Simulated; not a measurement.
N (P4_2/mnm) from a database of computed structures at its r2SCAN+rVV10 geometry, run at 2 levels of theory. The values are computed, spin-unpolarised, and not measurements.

The r2SCANh input:
```yaml
crystal:
  lattice:
    - [3.9609740433, 0.0, 0.0]
    - [0.0, 3.9609740433, 0.0]
    - [0.0, 0.0, 5.1331803146]
  atoms:
    - { symbol: "N", position: [0.9024068167, 0.9024068167, 0.0] }
    - { symbol: "N", position: [0.5975931833, 0.4024068167, 0.5] }
    - { symbol: "N", position: [0.0975931833, 0.0975931833, 0.0] }
    - { symbol: "N", position: [0.4024068167, 0.5975931833, 0.5] }
kpoints:
  mp_grid: { grid: [4, 4, 4] }
  band_path:
    path:
      - [0.0, 0.0, 0.0]
      - [0.0, 0.5, 0.0]
      - [0.5, 0.5, 0.0]
      - [0.0, 0.0, 0.5]
      - [0.0, 0.5, 0.5]
      - [0.5, 0.5, 0.5]
      - [-0.5, -0.5, 0.489583]
    npoints: 1
hamiltonian:
  xc: r2scanh
scf:
  occupations: { method: fixed }
  n_extra_bands: 5
output:
  forces: true
  stress: true
  eigenvalues: true
```

Main results, then, where recorded, the levels near the gap in eV from the Fermi energy (columns number the bands from 0), one row a point of the path (Γ, X, M, Z, R, A, M–A (0.98)):
```
Crystal: 4 atoms, lattice volume = 80.536 Å³
Symmetry: 16 space group operations
Space group: P42/mnm (ITA 136)
```
```
Basis set: ecut = 500 eV, 2035 PW (Γ)
k-points: 18 of 64
hybrid outer 1: dexx = +2.677e-4 eV, tail = 2.57e-7 eV
hybrid outer 2: dexx = +1.460e-9 eV, tail = 2.88e-9 eV, Δε = 1.50e-4 eV, ΔF = 4.94e-5 eV/Å
hybrid SCF converged: 2 outer / 9 inner (+2 warm-up)
Free energy (F): -1538.813098 eV
Fermi energy:    -6.218103 eV
--- Forces (eV/Å), atoms counted from 1 ---
  atom   1  N       0.50021      0.50021      0.00000
  atom   2  N     -0.50021      0.50021      0.00000
  atom   3  N     -0.50021    -0.50021      0.00000
  atom   4  N       0.50021    -0.50021      0.00000
--- Stress (GPa, compression-positive) ---
       -1.099050       0.000000       0.000000
        0.000000      -1.099050       0.000000
        0.000000       0.000000       0.434889
  P = ⅓ Tr σ = -0.5877 GPa (-5.877 kbar)
```
```tsv
band_5	band_6	band_7	band_8	band_9	band_10	band_11	band_12
-1.210	-1.200	-1.200	-1.069	-0.251	8.631	9.808	10.251
-1.495	-1.470	-1.470	-0.261	-0.261	9.978	9.978	9.989
-1.661	-1.402	-1.402	-0.061	-0.061	9.655	9.655	10.978
-1.810	-1.220	-1.220	-0.426	-0.426	9.177	9.177	10.236
-1.650	-1.197	-1.197	-0.358	-0.358	9.481	9.481	10.390
-1.728	-1.469	-1.469	0.000	0.000	9.721	9.721	10.980
-1.728	-1.469	-1.469	0.000	0.000	9.721	9.721	10.980
```

With r2SCANh the valence top lies at A and the conduction bottom at Γ, 8.63 eV higher; the smallest vertical gap, at Γ, is 8.88 eV.

Q: In the first input these blocks are replaced (the band path and keys that only write files left aside):
```yaml
hamiltonian:
  xc: pbe0
```
What comes out?

A:
```
Basis set: ecut = 420 eV, 1593 PW (Γ)
k-points: 18 of 64
hybrid outer 1: dexx = +6.865e-3 eV, tail = 2.91e-5 eV
hybrid outer 2: dexx = +4.823e-7 eV, tail = 2.24e-8 eV, Δε = 1.72e-3 eV, ΔF = 4.94e-3 eV/Å
hybrid SCF converged: 2 outer / 10 inner (+2 warm-up)
Free energy (F): -1535.605964 eV
Fermi energy:    -6.912409 eV
--- Forces (eV/Å), atoms counted from 1 ---
  atom   1  N       0.60750      0.60750      0.00000
  atom   2  N     -0.60750      0.60750      0.00000
  atom   3  N     -0.60750    -0.60750      0.00000
  atom   4  N       0.60750    -0.60750      0.00000
--- Stress (GPa, compression-positive) ---
       -0.918514       0.000000       0.000000
        0.000000      -0.918514       0.000000
        0.000000       0.000000       0.968180
  P = ⅓ Tr σ = -0.2896 GPa (-2.896 kbar)
```
```tsv
band_5	band_6	band_7	band_8	band_9	band_10	band_11	band_12
-1.251	-1.075	-1.075	-0.942	-0.262	9.924	11.181	11.657
-1.386	-1.351	-1.351	-0.263	-0.263	11.338	11.338	11.367
-1.546	-1.282	-1.282	-0.067	-0.067	11.003	11.003	12.433
-1.738	-1.096	-1.096	-0.407	-0.407	10.502	10.502	11.640
-1.533	-1.071	-1.071	-0.374	-0.374	10.800	10.800	11.801
-1.615	-1.355	-1.355	0.000	0.000	11.071	11.071	12.435
-1.615	-1.355	-1.355	0.000	0.000	11.071	11.071	12.435
```
The PBE0 gap is indirect, 9.92 eV (A to Γ), below the direct gap of 10.19 eV at Γ. With the atoms held, the mean pressure is -0.3 GPa (compression positive). (The program warns that its thresholds are loose for a hybrid's stress.)

Totals of different functionals can't be compared.

The meshes of the hybrids are coarse, so their gaps aren't converged to the digits shown.

Time and hardware: 5 timed runs behind this (inputs of 4 atoms) needed 4.1 to 92 s of wall time each (median 64 s), on 2 threads of Arm Neoverse N1. Among them: PBE band structure, 4.1 s; PBE0 single point, 64 s; r2SCANh single point, 82 s; r2SCAN+rVV10 relaxation, 92 s. Launch command: `dft run input.yaml --threads 2 --pin off --max-ram 2211MiB --backend cpu --events-out ev --progress --plain --runs-dir out`. This isn't a like-for-like benchmark. The hosts were shared, so the times are rough. The program was a development build.
